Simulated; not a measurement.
# Y₂Ti₂O₇: 47Ti NMR of the central transition

Cell: a measured structure from the Crystallography Open Database (COD).

```
Y Ti O
1.0
     0.00000    5.04930    5.04930
     5.04930    0.00000    5.04930
     5.04930    5.04930    0.00000
Y Ti O
4 4 14
Direct
  0.12500 0.12500 0.12500
  0.62500 0.12500 0.12500
  0.12500 0.12500 0.62500
  0.12500 0.62500 0.12500
  0.62500 0.62500 0.62500
  0.12500 0.62500 0.62500
  0.62500 0.62500 0.12500
  0.62500 0.12500 0.62500
  0.54970 0.95030 0.95030
  0.70030 0.29970 0.70030
  0.95030 0.54970 0.54970
  0.29970 0.70030 0.29970
  0.95030 0.54970 0.95030
  0.70030 0.70030 0.29970
  0.54970 0.95030 0.54970
  0.29970 0.29970 0.70030
  0.70030 0.29970 0.29970
  0.95030 0.95030 0.54970
  0.29970 0.70030 0.70030
  0.54970 0.54970 0.95030
  0.00000 0.00000 0.00000
  0.25000 0.25000 0.25000
```

Atom numbers follow the list; atoms alike are taken as one site, whose name carries the number of the first.

The numbers come from a DFT calculation (PBE, plane waves and PAW, scalar-relativistic, 420 eV cutoff, Γ-centred 4×4×4 k-points, Fermi–Dirac smearing 0.02 eV).

47Ti has I = 5/2 and Q = 302.0 mb (Pyykkö 2018); at 11.7 T its Larmor frequency is ν₀ = 28.1 MHz. Only the quadrupole interaction is simulated: positions count from each site's isotropic chemical shift, and shift anisotropy, dipolar and J coupling are left out.

Simulated pattern of one Ti site (static powder, Gaussian broadening 40 kHz):

| offset (kHz) | height |
| --- | --- |
| -473.9 | 3 |
| -449.5 | 40 |
| -425.0 | 100 |
| -400.5 | 89 |
| -376.0 | 64 |
| -351.6 | 52 |
| -327.1 | 46 |
| -302.6 | 42 |
| -278.1 | 39 |
| -253.6 | 37 |
| -229.2 | 35 |
| -204.7 | 34 |
| -180.2 | 33 |
| -155.7 | 32 |
| -131.3 | 31 |
| -106.8 | 31 |
| -82.3 | 31 |
| -57.8 | 31 |
| -33.3 | 31 |
| -8.9 | 29 |
| 15.6 | 25 |
| 40.1 | 25 |
| 64.6 | 26 |
| 89.0 | 28 |
| 113.5 | 29 |
| 138.0 | 32 |
| 162.5 | 37 |
| 187.0 | 45 |
| 211.4 | 63 |
| 235.9 | 71 |
| 260.4 | 28 |
| 284.9 | 2 |

Question: Which |C_Q| and η does the pattern imply?

Answer: The pattern spans 675 kHz before broadening and its centre of gravity is at -130 kHz, which fixes P_Q; the places of the horns and steps fix η. That gives P_Q = 24.7 MHz, |C_Q| = 24.7 MHz and η = 0.00. The sign of C_Q can't be read from the pattern.

An axis of threefold or higher order runs through Ti, so V_zz lies along it and η is zero.

At this cell the principal stresses reach 5 GPa in size with PBE, which can matter for small gradients. The largest force is 0.7 eV/Å, so the atoms aren't at the calculated equilibrium and relaxing them would move these values.

Cost: the run behind this (22 atoms in its input) took 12 s on one thread of Intel Xeon 6975P-C (Granite Rapids). Command: `dft run input.yaml --threads 1 --pin off --max-ram 2560MiB --backend cpu --events-out ev --progress --plain --runs-dir out`. The host was shared, and the program was a development build.
